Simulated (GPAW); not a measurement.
The system is BaTiO3.

```
Ba Ti O
1.0
     3.99980    0.00000    0.00000
     0.00000    3.99980    0.00000
     0.00000    0.00000    4.01800
Ba Ti O
1 1 3
Direct
  0.00000 0.00000 0.00000
  0.50000 0.50000 0.49000
  0.00000 0.50000 0.51700
  0.50000 0.00000 0.51700
  0.50000 0.50000 0.01900
```

| Quantity | Value |
| --- | --- |
| Program | GPAW 26.7.0 |
| Task | relaxation of cell and atoms |
| Functional | revPBE |
| Dispersion | D3(BJ) |
| Potentials or basis | the program's PAW data sets (release 1.2.1) made for this functional |
| Cutoff | 800 eV |
| Basis | pw |
| k mesh | 4 × 4 × 4 |
| Occupations | fermi-dirac, width 0.05 eV |
| Spin | no spin polarisation |

At the start: pressure 0.7 GPa; volume 12.86 Å³/atom.

Question: How do energy, volume and symmetry change on relaxing?

Answer: Over 12 steps the energy falls by 3.4 meV/atom and the volume is 13.07 Å³/atom (+1.6 %); space group P4mm (No. 99, to 0.05 Å).

The path:
```csv
step,energy change (eV),largest force (eV/Å),pressure (GPa),volume (Å³)
1,0.0000,0.2531,0.66,64.28
2,-0.0017,0.2121,0.67,64.31
3,-0.0068,0.1066,0.82,64.55
4,-0.0075,0.0549,0.69,64.57
5,-0.0099,0.0537,0.16,64.76
6,-0.0123,0.1134,-0.46,65.07
7,-0.0139,0.0947,-0.79,65.33
8,-0.0147,0.0708,-0.82,65.46
9,-0.0154,0.0638,-0.70,65.50
10,-0.0165,0.0600,-0.36,65.47
11,-0.0169,0.0405,-0.11,65.38
12,-0.0169,0.0161,-0.06,65.33
```

Final structure:
```
Ba Ti O
1.0
     3.98562    0.00000    0.00000
     0.00000    3.98562    0.00000
     0.00000    0.00000    4.11249
Ba Ti O
1 1 3
Direct
  0.00000 0.00000 0.99579
  0.50000 0.50000 0.47871
  0.00000 0.50000 0.51855
  0.50000 0.00000 0.51855
  0.50000 0.50000 0.03164
```

Caveat: the k mesh is coarse; the real-space grid changes only in steps as the cell moves.

Time and hardware: the revPBE+D3(BJ) cell relaxation behind this (5 atoms in its input) took 5.8 min (wall time) on one thread of Intel Xeon Platinum 8488C (Sapphire Rapids). The host was shared, so the time is rough.
